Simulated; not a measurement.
Pressure against volume: MoSe$_{2}$

```yaml
crystal:
  lattice:
    - [1.64600, 0.95032, 6.46400]
    - [-1.64600, 0.95032, 6.46400]
    - [0.00000, -1.90064, 6.46400]
  atoms:
    - { symbol: Mo, position: [0.66670, 0.66670, 0.66670] }
    - { symbol: Se, position: [0.25037, 0.25037, 0.25037] }
    - { symbol: Se, position: [0.41670, 0.41670, 0.41670] }
```

The geometry is COD entry 1528933, unchecked; take it as a test cell.

All numbers are computed: DFT, LDA, all-electron LAPW, scalar-relativistic; DFT, LDA, PAW with the program's default frozen-core files, scalar-relativistic.

For LAPW: a Γ-centred 13×13×13 k mesh, Fermi–Dirac smearing of 0.08 eV, basis error target 1 meV/atom, no spin polarisation. PAW takes a cutoff of 420 eV at this cell (files made with PBE, cores remade for this functional). The runs share mesh, smearing and spin set-up. Plane-wave (PAW) pressures include the program's estimate of the Pulay term.

The cell above is scaled evenly, with fractional coordinates and shape held.

Estimate the equilibrium volume and bulk modulus that full-potential LAPW gives for this fixed shape.

V0 = 20.27 Å³/atom, B0 = 135 GPa, B0′ = 4.5, from a third-order Birch–Murnaghan fit to these pressures:
| V/V(cell) | V (Å³/atom) | P, LAPW (GPa) | P, PAW (GPa) | gap on the k mesh, LAPW (eV) |
| --- | --- | --- | --- | --- |
| 0.9400 | 19.009 | 10.01 | 9.96 | 0.84 |
| 0.9600 | 19.413 | 6.43 | 6.38 | 0.85 |
| 0.9800 | 19.818 | 3.21 | 3.17 | 0.87 |
| 0.9900 | 20.020 | 1.73 | 1.69 | 0.87 |
| 1.0000 | 20.222 | 0.33 | 0.29 | 0.88 |
| 1.0100 | 20.425 | -1.00 | -1.04 | 0.89 |
| 1.0200 | 20.627 | -2.26 | -2.29 | 0.89 |
| 1.0400 | 21.031 | -4.58 | -4.61 | 0.90 |
| 1.0600 | 21.436 | -6.66 | -6.69 | 0.90 |

PAW's V0 lies -0.03 % from the all-electron value and its B0 0.0 %. With shape and internal coordinates held, B0 is an upper bound to the relaxed modulus.

Time and hardware: 18 timed runs behind this (inputs of 3 atoms) needed 20 s to 4.1 min of wall time each (median 2.4 min), on one thread of Intel Xeon Platinum 8488C (Sapphire Rapids). Launch command: `dft run input.yaml --threads 1 --pin off --max-ram 6144MiB --backend cpu --events-out ev --progress --plain --runs-dir out`. The hosts were shared with other jobs. The program was a development build.
